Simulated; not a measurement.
4 guesses for MoIr3 and where they end

Level of theory: DFT PBE, scalar-relativistic, plane waves, PAW. Settings: cutoff 420 eV, Γ-centred meshes spaced at most about 0.3 Å⁻¹, and about 0.25 Å⁻¹ or finer for metals (2π included), Gaussian smearing. No spin polarisation in the final relaxations.

Each guess was relaxed in cell and atoms at zero pressure, within the symmetry of its start. Temperature and zero-point effects are left out. Coordination counts all near atoms (those within 1.25 times the shortest distance at each site; a plus sign parts nearer from farther groups; a slash parts the counts of unlike sites).

```json
{"guess": "1", "made from": "random cell", "start group": "Fm-3m", "V start (Å³/atom)": "15.9", "end group": "?", "V end (Å³/atom)": "?", "coordination at the end": "?", "gap on mesh (eV)": "?", "E over the lowest end (meV/atom)": "?"}
{"guess": "2", "made from": "random cell", "start group": "R-3m", "V start (Å³/atom)": "16.6", "end group": "R-3m", "V end (Å³/atom)": "15.3", "coordination at the end": "Mo 14, Ir 11/8+6", "gap on mesh (eV)": "0", "E over the lowest end (meV/atom)": "648"}
{"guess": "3", "made from": "a cell as deposited in COD", "start group": "P6_3/mmc", "V start (Å³/atom)": "14.3", "end group": "P6_3/mmc (Ni3Sn (D0_19))", "V end (Å³/atom)": "14.6", "coordination at the end": "Mo 12, Ir 12", "gap on mesh (eV)": "0", "E over the lowest end (meV/atom)": "0"}
{"guess": "4", "made from": "random cell", "start group": "P-6m2", "V start (Å³/atom)": "16.8", "end group": "P-6m2", "V end (Å³/atom)": "19.5", "coordination at the end": "Mo 3+6, Ir 1+7/3+6", "gap on mesh (eV)": "0", "E over the lowest end (meV/atom)": "938"}
```

Guess 1 as it starts:

```yaml
crystal:
  lattice:
    - [0.00000, 3.17119, 3.17119]
    - [3.17119, 0.00000, 3.17119]
    - [3.17119, 3.17119, 0.00000]
  atoms:
    - { symbol: Mo, position: [0.00000, 0.00000, 0.00000] }
    - { symbol: Ir, position: [0.25000, 0.25000, 0.25000] }
    - { symbol: Ir, position: [0.75000, 0.75000, 0.75000] }
    - { symbol: Ir, position: [0.50000, 0.50000, 0.50000] }
```

Problem. Predict the end of this guess and its energy over the lowest end.

Solution. It ends in the BiF3 (D0_3) type, space group Fm-3m (No. 225), with a = 6.237 Å, 15.2 Å³/atom and no gap. It lies 0.66 eV/atom over the lowest end, above guess 2 and below guess 4. Counting all near atoms, this end has Mo 8+6, Ir 8+6 and the lowest (guess 3) has Mo 12, Ir 12.

```
Mo Ir
1.0
     0.00000    3.11838    3.11838
     3.11838    0.00000    3.11838
     3.11838    3.11838    0.00000
Mo Ir
1 3
Direct
  0.00000 0.00000 0.00000
  0.25000 0.25000 0.25000
  0.75000 0.75000 0.75000
  0.50000 0.50000 0.50000
```

Energies over the elements count from the elements' standard structures at the same level, with no fitted energy shifts.

Problem. Is the lowest end bound against the elements?

Solution. Yes: its formation energy is −0.34 eV/atom. It lies below the elements, which doesn't yet make it stable against other compounds or structures.

For metals, differences of a few meV/atom aren't resolved. These runs have no spin–orbit coupling, which can matter for Ir. Cells relaxed within their symmetry can be saddle points. Some candidate types were left out of the draw beforehand, so a known form may be missing.

Time and hardware: 4 of the runs behind this (PBE cell relaxation; inputs of 4 to 8 atoms) took 62 s to 3.2 min of wall time each, on one thread of Intel Xeon Platinum 8259CL (Skylake/Cascade Lake). Launch command: `dft run input.yaml --threads 1 --pin off --max-ram 2560MiB --backend cpu --events-out ev --progress --plain --runs-dir out`. The hosts were shared with other jobs. The program was a development build.
